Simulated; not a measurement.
## LaMgGa: relaxation

Launch command:

```bash
dft run input.yaml --threads 2 --pin off --max-ram 3584MiB --backend cpu --events-out ev --progress --plain --runs-dir out
```

The input file (plane waves):

```yaml
crystal:
  lattice:
    - [7.631932, 0.0, 0.0]
    - [-3.815966, 6.609452, 0.0]
    - [0.0, 0.0, 4.614096]
  atoms:
    - { symbol: Ga, position: [0.3333, 0.6667, 0.5] }
    - { symbol: Ga, position: [0.6667, 0.3333, 0.5] }
    - { symbol: Ga, position: [0.0, 0.0, 0.0] }
    - { symbol: Mg, position: [0.2415, 0.0, 0.5] }
    - { symbol: Mg, position: [0.7585, 0.7585, 0.5] }
    - { symbol: Mg, position: [0.0, 0.2415, 0.5] }
    - { symbol: La, position: [0.57829, 0.0, 0.0] }
    - { symbol: La, position: [0.42171, 0.42171, 0.0] }
    - { symbol: La, position: [0.0, 0.57829, 0.0] }
  symmetry: { tolerance: 0.0003 }
kpoints:
  mp_grid: { grid: [5, 5, 7], shift: [0, 0, 0] }
magnetization:
  spin_polarized: false
scf:
  occupations: { method: fermi_dirac }
  lower_state_search: "off"
hamiltonian:
  pseudopotentials: { kind: paw }
  xc: pbe
basis:
  ecutwfc: 420
  fft_grid_basis: typed
relax:
  max_steps: 80
  cell: { p_target: 20.0 }
  f_tol: 0.03
output:
  forces: true
  stress: true
  eigenvalues: true
  populations: true
  elf: true
  write_potential: true
  volumetric_format: npy
  dos:
    e_range: [-12, 8]
    de: 0.05
    projected: { site_lists: { Ga: [Ga], La: [La], Mg: [Mg] } }
  bader: false
checkpoint:
  read: saved_state
```

Origin of the cell: a database entry, scaled a little.

The smearing width isn't typed, so it takes its default of 0.1 eV.

The saved state is a converged single point of the same cell.

Steps («new basis» is an SCF on plane waves selected anew at the same cell):

| step | ΔH (meV/atom) | max force component (eV/Å) | P (GPa) | volume (Å³) | SCF iterations | step was |
| --- | --- | --- | --- | --- | --- | --- |
| 1 | 0.0 | 0.005 | -0.24 | 232.75 | 7 | accepted |
| 2 | -357.1 | 0.068 | 9.49 | 200.46 | 7 | accepted |
| 3 | -437.4 | 0.108 | 22.61 | 176.07 | 8 | accepted |
| 4 | -441.3 | 0.051 | 19.75 | 180.10 | 6 | accepted |
| 5 | -441.5 | 0.034 | 19.97 | 179.76 | 5 | accepted |
| 6 | -441.6 | 0.010 | 20.01 | 179.66 | 6 | accepted |
| 7 | -441.0 | 0.010 | 20.01 | 179.66 | 7 | new basis |

Before:

Space group P-62m (No. 189); the run's cell has a = 7.632 Å, b = 7.632 Å, c = 4.614 Å, α = 90.00°, β = 90.00°, γ = 120.00°. Shortest distances: Ga–Mg 2.95 Å, Mg–Mg 3.19 Å, Ga–La 3.22 Å, La–Mg 3.45 Å.

The relaxed structure.

Space group P-62m (No. 189); the run's cell has a = 6.908 Å, b = 6.908 Å, c = 4.347 Å, α = 90.00°, β = 90.00°, γ = 120.00°. Shortest distances: Ga–Mg 2.69 Å, Mg–Mg 2.86 Å, Ga–La 2.97 Å, La–Mg 3.15 Å, La–La 3.55 Å.

```yaml
crystal:
  lattice:
    - [6.90844, 0.00000, 0.00000]
    - [-3.45422, 5.98288, 0.00000]
    - [0.00000, 0.00000, 4.34683]
  atoms:
    - { symbol: Ga, position: [0.33333, 0.66667, 0.50000] }
    - { symbol: Ga, position: [0.66667, 0.33333, 0.50000] }
    - { symbol: Ga, position: [0.00000, 0.00000, 0.00000] }
    - { symbol: Mg, position: [0.23899, 0.00000, 0.50000] }
    - { symbol: Mg, position: [0.76101, 0.76101, 0.50000] }
    - { symbol: Mg, position: [0.00000, 0.23899, 0.50000] }
    - { symbol: La, position: [0.56948, 0.00000, 0.00000] }
    - { symbol: La, position: [0.43052, 0.43052, 0.00000] }
    - { symbol: La, position: [0.00000, 0.56948, 0.00000] }
```

| Property | Result |
| --- | --- |
| Enthalpy lowered by | 441.0 meV/atom |
| Volume change | -22.81 % |
| Final pressure | 20.01 GPa |
| Relaxation steps listed | 7 |

Caveats: no spin-orbit coupling, though heavy elements are present; the relaxation held the start's symmetry, so the end may be a saddle point.

The run took 2.7 min on 2 threads of Arm Neoverse V1 (shared host), peak memory 0.65 GiB, from a saved density.
